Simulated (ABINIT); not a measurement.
# Cu2WS4 (P-42m) in ABINIT: reference runs

Reference runs on Cu2WS4: the cell as given.

Program: ABINIT 10.8.3 (patched build). These are calculated values, not measurements. Logs are shortened: lines on timing, memory, paths and dates and some standing lists are left out, and cuts for length are marked. The log counts tension as positive stress, the text compression.

## Step 1: The structure

The structure is tetragonal, space group P-42m (No. 111). The conventional cell has a = 5.414 Å, b = 5.414 Å, c = 5.484 Å, α = 90.00°, β = 90.00°, γ = 90.00°. W (site symmetry -42m) is surrounded by 4 S at 2.23 Å. Around Cu (site symmetry 222) lie 4 S at 2.31 Å. Around S (site symmetry m) lie 1 W at 2.23 Å and 2 Cu at 2.31 Å.

The cell comes from a database or a generator and needn't be the stable form of this composition.

## Step 2: Single point, PBE

File run.abi:

```
# Pseudopotentials
pp_dirpath "./"
pseudos "W.GGA_PBE-JTH.xml, Cu.GGA_PBE-JTH.xml, S.GGA_PBE-JTH.xml"

# Structure
structure "poscar:POSCAR"
natom 7

# Plane-wave basis
ecut 26.0
pawecutdg 48.0

# k points
kptopt 1
ngkpt 5 5 5
nshiftk 1
shiftk 0.0 0.0 0.0

# Exchange and correlation
ixc 11

# Bands and occupations
nband 46
occopt 3
tsmear 0.05 eV

# SCF cycle
nstep 100
tolvrs 1.0e-9

# Output
iomode 3
prtwf 0
prteig 0
prtebands 0
prtden 1
prtvha 1
prtvclmb 1
prtpot 1
```

File POSCAR:

```
Cu2WS4
1.0
    5.4140086600      0.0000000000      0.0000000000
    0.0000000000      5.4140086600      0.0000000000
    0.0000000000      0.0000000000      5.4839285900
W Cu S
1 2 4
Direct
    0.0000000000      0.0000000000      0.0000000000  W
    0.5000000000      0.0000000000      0.0000000000  Cu
    0.0000000000      0.5000000000      0.0000000000  Cu
    0.7618470600      0.2381529400      0.2351903800  S
    0.2381529400      0.2381529400      0.7648096200  S
    0.7618470600      0.7618470600      0.7648096200  S
    0.2381529400      0.7618470600      0.2351903800  S
```

Potentials or basis: JTH PAW PBE v2.0.

The run is started by

```console
$ abinit run.abi > log 2>&1
```

run.abo:

```text
.Version 10.8.3 of ABINIT
 Symmetries : space group P-4 2 m (#111); Bravais tP (primitive tetrag.)
================================================================================
 Values of the parameters that define the memory need of the present run
     intxc =       0    ionmov =       0      iscf =      17    lmnmax =      18
     lnmax =       6     mgfft =      48  mpssoang =       3    mqgrid =    3233
     natom =       7  nloc_mem =       2    nspden =       1   nspinor =       1
    nsppol =       1      nsym =       8    n1xccc =       1    ntypat =       3
    occopt =       3   xclevel =       2
       mpw =        6892          nfft =      110592          nkpt =          18
 PAW method is used; the additional fine FFT grid is defined by:
   mgfftf=        72    nfftf =    294912
================================================================================
================================================================================

--------------------------------------------------------------------------------
------------- Echo of variables that govern the present computation ------------
--------------------------------------------------------------------------------
 -outvars: echo values of preprocessed input variables --------
            acell      1.0000000000E+00  1.0000000000E+00  1.0000000000E+00 Bohr
              amu      1.83850000E+02  6.35460000E+01  3.20660000E+01
             ecut      2.60000000E+01 Hartree
              ixc          11
         kptrlatt        5    0    0      0    5    0      0    0    5
          kptrlen      5.11549681E+01
            natom           7
            nband          46
            ngfft          48      48      48
          ngfftdg          64      64      72
             nkpt          18
            nstep         100
             nsym           8
           ntypat           3
           occopt           3
        pawecutdg      4.80000000E+01 Hartree
         pawxcdev           0
        prtebands           0
           prteig           0
           prtpot           1
         prtvclmb           1
           prtvha           1
            prtwf           0
            rprim      1.0230993611E+01  0.0000000000E+00  0.0000000000E+00
                       0.0000000000E+00  1.0230993611E+01  0.0000000000E+00
                       0.0000000000E+00  0.0000000000E+00  1.0363123129E+01
          spgroup         111
           tolvrs      1.00000000E-09
           tsmear      1.83746611E-03 Hartree
            typat      1  2  2  3  3  3  3
           useylm           1
           xangst      0.0000000000E+00  0.0000000000E+00  0.0000000000E+00
                       2.7070043300E+00  0.0000000000E+00  0.0000000000E+00
                       0.0000000000E+00  2.7070043300E+00  0.0000000000E+00
                       4.1246465804E+00  1.2893620796E+00  1.2897672490E+00
                       1.2893620796E+00  1.2893620796E+00  4.1941613410E+00
                       4.1246465804E+00  4.1246465804E+00  4.1941613410E+00
                       1.2893620796E+00  4.1246465804E+00  1.2897672490E+00
            xcart      0.0000000000E+00  0.0000000000E+00  0.0000000000E+00
                       5.1154968053E+00  0.0000000000E+00  0.0000000000E+00
                       0.0000000000E+00  5.1154968053E+00  0.0000000000E+00
                       7.7944524032E+00  2.4365412075E+00  2.4373068667E+00
                       2.4365412075E+00  2.4365412075E+00  7.9258162624E+00
                       7.7944524032E+00  7.7944524032E+00  7.9258162624E+00
                       2.4365412075E+00  7.7944524032E+00  2.4373068667E+00
             xred      0.0000000000E+00  0.0000000000E+00  0.0000000000E+00
                       5.0000000000E-01  0.0000000000E+00  0.0000000000E+00
                       0.0000000000E+00  5.0000000000E-01  0.0000000000E+00
                       7.6184706000E-01  2.3815294000E-01  2.3519038000E-01
                       2.3815294000E-01  2.3815294000E-01  7.6480962000E-01
                       7.6184706000E-01  7.6184706000E-01  7.6480962000E-01
                       2.3815294000E-01  7.6184706000E-01  2.3519038000E-01
            znucl       74.00000   29.00000   16.00000

================================================================================

 chkinp: Checking input parameters for consistency.

================================================================================
== DATASET  1 ==================================================================

[... 161 lines left out ...]
    6       0.027648013245      0.027648013245      0.051125685696
    7      -0.027648013245      0.027648013245     -0.051125685696

 cartesian coordinates (angstrom) at end:
    1      0.00000000000000     0.00000000000000     0.00000000000000
    2      2.70700433000000     0.00000000000000     0.00000000000000
    3      0.00000000000000     2.70700433000000     0.00000000000000
    4      4.12464658043554     1.28936207956446     1.28976724897496
    5      1.28936207956446     1.28936207956446     4.19416134102504
    6      4.12464658043554     4.12464658043554     4.19416134102504
    7      1.28936207956446     4.12464658043554     1.28976724897496

 cartesian forces (hartree/bohr) at end:
    1     -0.00000000000000    -0.00000000000000    -0.00000000000000
    2     -0.00000000000000    -0.00000000000000    -0.00000000000000
    3     -0.00000000000000    -0.00000000000000    -0.00000000000000
    4     -0.00270237811663     0.00270237811663     0.00493342451489
    5      0.00270237811663     0.00270237811663    -0.00493342451489
    6     -0.00270237811663    -0.00270237811663    -0.00493342451489
    7      0.00270237811663    -0.00270237811663     0.00493342451489
 frms,max,avg= 2.7235961E-03 4.9334245E-03   0.000E+00  0.000E+00  0.000E+00 h/b

 cartesian forces (eV/Angstrom) at end:
    1     -0.00000000000000    -0.00000000000000    -0.00000000000000
    2     -0.00000000000000    -0.00000000000000    -0.00000000000000
    3     -0.00000000000000    -0.00000000000000    -0.00000000000000
    4     -0.13896186995413     0.13896186995413     0.25368688846619
    5      0.13896186995413     0.13896186995413    -0.25368688846619
    6     -0.13896186995413    -0.13896186995413    -0.25368688846619
    7      0.13896186995413    -0.13896186995413     0.25368688846619
 frms,max,avg= 1.4005294E-01 2.5368689E-01   0.000E+00  0.000E+00  0.000E+00 e/A
 length scales=  1.000000000000  1.000000000000  1.000000000000 bohr
              =  0.529177210544  0.529177210544  0.529177210544 angstroms
 Fermi (or HOMO) energy (hartree) =   0.13667   Average Vxc (hartree)=  -0.32714
 Eigenvalues (hartree) for nkpt=  18  k points:
 kpt#   1, nband= 46, wtk=  0.00800, kpt=  0.0000  0.0000  0.0000 (reduced coord)
  -4.01312   -4.01312   -2.62469   -2.44994   -2.44994   -2.44574   -2.44574   -2.44470
  -2.44470   -1.31351   -1.31351   -1.30966   -0.38807   -0.34342   -0.34187   -0.34187
  -0.11551   -0.08532   -0.05735   -0.04524   -0.04407   -0.04407   -0.02026    0.00128
   0.00128    0.00205    0.01972    0.01972    0.02344    0.03247    0.03392    0.04326
   0.04326    0.04615    0.05956    0.08143    0.08143    0.09492    0.16884    0.17554
   0.18937    0.20530    0.20530    0.22834    0.33607    0.33770
      occupation numbers for kpt#   1
   2.00000    2.00000    2.00000    2.00000    2.00000    2.00000    2.00000    2.00000
   2.00000    2.00000    2.00000    2.00000    2.00000    2.00000    2.00000    2.00000
   2.00000    2.00000    2.00000    2.00000    2.00000    2.00000    2.00000    2.00000
   2.00000    2.00000    2.00000    2.00000    2.00000    2.00000    2.00000    2.00000
   2.00000    2.00000    2.00000    2.00000    2.00000    2.00000    0.00000    0.00000
   0.00000    0.00000    0.00000    0.00000    0.00000    0.00000
 prteigrs : prtvol=0 or 1, do not print more k-points.

--- !EnergyTerms
iteration_state     : {dtset: 1, }
comment             : Components of total free energy in Hartree
kinetic             :  4.64779558785775E+01
hartree             :  2.10745332552440E+02
xc                  : -2.78296182068717E+01
Ewald energy        : -2.01088162145907E+02
psp_core            :  9.41888837918609E+00
local_psp           : -4.91401090629991E+02
PAW spherical_terms : -5.26972052511504E+01
internal            : -5.06373899423716E+02
'-kT*entropy'       : -1.47280162176517E-09
total_energy        : -5.06373899425189E+02
total_energy_eV     : -1.37791357621423E+04
...

--- !EnergyTermsDC
iteration_state     : {dtset: 1, }
comment             : '"Double-counting" decomposition of free energy'
band_energy         : -6.11081776053036E+01
Ewald energy        : -2.01088162145907E+02
psp_core            :  9.41888837918609E+00
xc_dc               : -2.12218322993642E+02
PAW spherical_terms : -4.13781262756995E+01
internal            : -5.06373900641367E+02
'-kT*entropy'       : -1.47280162176517E-09
total_energy_dc     : -5.06373900642839E+02
total_energy_dc_eV  : -1.37791357952763E+04
...

--- !EnergyTermsWithPAWCore
iteration_state     : {dtset: 1, }
comment             : 'Components of total free energy, including PAW core contributions'
Total energy        : -2.10498102237283E+04
Total energy DC     : -2.10498102249460E+04
Total energy (eV)   : -5.72794516402472E+05
Total energy DC (eV): -5.72794516435606E+05
...

 Cartesian components of stress tensor (hartree/bohr^3)
  sigma(1 1)= -7.48474476E-05  sigma(3 2)=  0.00000000E+00
  sigma(2 2)= -7.48474476E-05  sigma(3 1)=  0.00000000E+00
  sigma(3 3)= -6.93309568E-05  sigma(2 1)=  0.00000000E+00

-Cartesian components of stress tensor (GPa)         [Pressure=  2.1480E+00 GPa]
- sigma(1 1)= -2.20208793E+00  sigma(3 2)=  0.00000000E+00
- sigma(2 2)= -2.20208793E+00  sigma(3 1)=  0.00000000E+00
- sigma(3 3)= -2.03978717E+00  sigma(2 1)=  0.00000000E+00

== END DATASET(S) ==============================================================
================================================================================

 -outvars: echo values of variables after computation  --------
            acell      1.0000000000E+00  1.0000000000E+00  1.0000000000E+00 Bohr
           etotal     -5.0637390064E+02
            fcart     -6.1954409856E-20 -6.1954409856E-20 -1.2390881971E-19
                      -6.1954409856E-20 -6.1954409856E-20 -1.2390881971E-19
                      -6.1954409856E-20 -6.1954409856E-20 -1.2390881971E-19
                      -2.7023781166E-03  2.7023781166E-03  4.9334245149E-03
                       2.7023781166E-03  2.7023781166E-03 -4.9334245149E-03
                      -2.7023781166E-03 -2.7023781166E-03 -4.9334245149E-03
                       2.7023781166E-03 -2.7023781166E-03  4.9334245149E-03
            rprim      1.0230993611E+01  0.0000000000E+00  0.0000000000E+00
                       0.0000000000E+00  1.0230993611E+01  0.0000000000E+00
                       0.0000000000E+00  0.0000000000E+00  1.0363123129E+01
           strten     -7.4847447569E-05 -7.4847447569E-05 -6.9330956826E-05
                       0.0000000000E+00  0.0000000000E+00  0.0000000000E+00
           xangst      0.0000000000E+00  0.0000000000E+00  0.0000000000E+00
                       2.7070043300E+00  0.0000000000E+00  0.0000000000E+00
                       0.0000000000E+00  2.7070043300E+00  0.0000000000E+00
                       4.1246465804E+00  1.2893620796E+00  1.2897672490E+00
                       1.2893620796E+00  1.2893620796E+00  4.1941613410E+00
                       4.1246465804E+00  4.1246465804E+00  4.1941613410E+00
                       1.2893620796E+00  4.1246465804E+00  1.2897672490E+00
             xred      0.0000000000E+00  0.0000000000E+00  0.0000000000E+00
                       5.0000000000E-01  0.0000000000E+00  0.0000000000E+00
                       0.0000000000E+00  5.0000000000E-01  0.0000000000E+00
                       7.6184706000E-01  2.3815294000E-01  2.3519038000E-01
                       2.3815294000E-01  2.3815294000E-01  7.6480962000E-01
                       7.6184706000E-01  7.6184706000E-01  7.6480962000E-01
                       2.3815294000E-01  7.6184706000E-01  2.3519038000E-01
 Calculation completed.
```

Run time: 5.3 min. Hardware: 1 thread of Intel Xeon Platinum 8559C (Emerald Rapids), shared host; peak memory 0.33 GiB.

Results:

```yaml
Free_energy: -13779.1358 eV
Pressure: 2.1 GPa
Largest_force: 0.321 eV/Å
Band_gap_on_the_k_mesh: 1.59 eV, indirect (least direct gap 1.80 eV)
```

Forces in eV/Å, atoms in the order of the input:
```
W    0.000  0.000  0.000
Cu   0.000  0.000  0.000
Cu   0.000  0.000  0.000
S   -0.139  0.139  0.254
S    0.139  0.139 -0.254
S   -0.139 -0.139 -0.254
S    0.139 -0.139  0.254
```

Levels at points of the mesh, in eV from the valence-band top:
| k point | band 36 | band 37 | band 38 | band 39 | band 40 | band 41 |
| --- | --- | --- | --- | --- | --- | --- |
| (0.00, 0.00, 0.00) | -0.66 | -0.66 | -0.30 | 1.71 | 1.90 | 2.27 |

Caveat: spin-orbit coupling is left out, which moves the levels of the heavy elements; an odd mesh through Γ misses points on the zone boundary, where band edges often lie; this functional lacks dispersion, which binds the layers, so the pressure and a relaxed spacing across them are unreliable; the atomic spheres overlap.

## Step 3: Single point, PBE

File run.py:

```python
import json, os
import numpy as np
from ase.units import GPa
from ase.calculators.abinit import Abinit, AbinitProfile
from ase.io import read

atoms = read('Cu2WS4.cif')

profile = AbinitProfile(command='abinit', pp_paths=[os.path.abspath('pseudos')])
params = dict(
    pps='pawxml', xc='PBE',
    ecut=707.496,
    pawecutdg=1306.1465,
    kptopt=1,
    ngkpt=[5, 5, 5],
    nshiftk=1,
    shiftk=[0.0, 0.0, 0.0],
    ixc=11,
    nband=46,
    occopt=3,
    tsmear=0.05,
    nstep=100,
    tolvrs=1e-09,
    prtwf=0,
    prtden=0,
)

atoms.calc = Abinit(profile=profile, directory='run', **params)
energy = atoms.get_potential_energy()
forces = atoms.get_forces()
stress = atoms.get_stress()
print(f'energy {energy:.6f} eV')
print('forces (eV/A)')
print(np.round(forces, 5))
print('stress (GPa, Voigt, tension positive)', np.round(stress / GPa, 4))
json.dump(dict(energy=energy, forces=forces.tolist(), stress=stress.tolist(), cell=atoms.cell.tolist(), frac=atoms.get_scaled_positions(wrap=False).tolist()), open('results.json', 'w'))
```

File Cu2WS4.cif:

```cif
data_Cu2WS4
_cell_length_a 5.41400866
_cell_length_b 5.41400866
_cell_length_c 5.48392859
_cell_angle_alpha 90.00000000
_cell_angle_beta 90.00000000
_cell_angle_gamma 90.00000000
_space_group_name_H-M_alt 'P1'
_space_group_name_Hall 'P 1'
_space_group_IT_number 1
loop_
_space_group_symop_operation_xyz
'x,y,z'
loop_
_atom_site_label
_atom_site_type_symbol
_atom_site_symmetry_multiplicity
_atom_site_Wyckoff_symbol
_atom_site_fract_x
_atom_site_fract_y
_atom_site_fract_z
_atom_site_occupancy
W1 W 1 a 0.0000000000 0.0000000000 0.0000000000 1
Cu1 Cu 1 a 0.5000000000 0.0000000000 0.0000000000 1
Cu2 Cu 1 a 0.0000000000 0.5000000000 0.0000000000 1
S1 S 1 a 0.7618470600 0.2381529400 0.2351903800 1
S2 S 1 a 0.2381529400 0.2381529400 0.7648096200 1
S3 S 1 a 0.7618470600 0.7618470600 0.7648096200 1
S4 S 1 a 0.2381529400 0.7618470600 0.2351903800 1
```

Potentials or basis: JTH PAW PBE v2.0.

The run is started by

```console
$ python run.py
```

It took 5.4 min on 1 thread of Intel Xeon Platinum 8559C (Emerald Rapids), shared host; peak memory 0.31 GiB.

It converged, with:

| Property | Result |
| --- | --- |
| Free energy | -13779.1358 eV |
| Pressure | 2.1 GPa |
| Largest force | 0.321 eV/Å |
| Band gap on the k mesh | 1.59 eV, indirect (least direct gap 1.80 eV) |

Forces in eV/Å, atoms in the order of the input:
```
W    0.000  0.000  0.000
Cu   0.000  0.000  0.000
Cu   0.000  0.000  0.000
S   -0.139  0.139  0.254
S    0.139  0.139 -0.254
S   -0.139 -0.139 -0.254
S    0.139 -0.139  0.254
```

Stress tensor (GPa, compression positive):
```
2.20 0.00 0.00
0.00 2.20 0.00
0.00 0.00 2.04
```

Levels at points of the mesh, in eV from the valence-band top:
| k point | band 36 | band 37 | band 38 | band 39 | band 40 | band 41 |
| --- | --- | --- | --- | --- | --- | --- |
| (0.00, 0.00, 0.00) | -0.66 | -0.66 | -0.30 | 1.71 | 1.90 | 2.27 |

Caveat: spin-orbit coupling is left out, which moves the levels of the heavy elements; an odd mesh through Γ misses points on the zone boundary, where band edges often lie; this functional lacks dispersion, which binds the layers, so the pressure and a relaxed spacing across them are unreliable; the atomic spheres overlap.
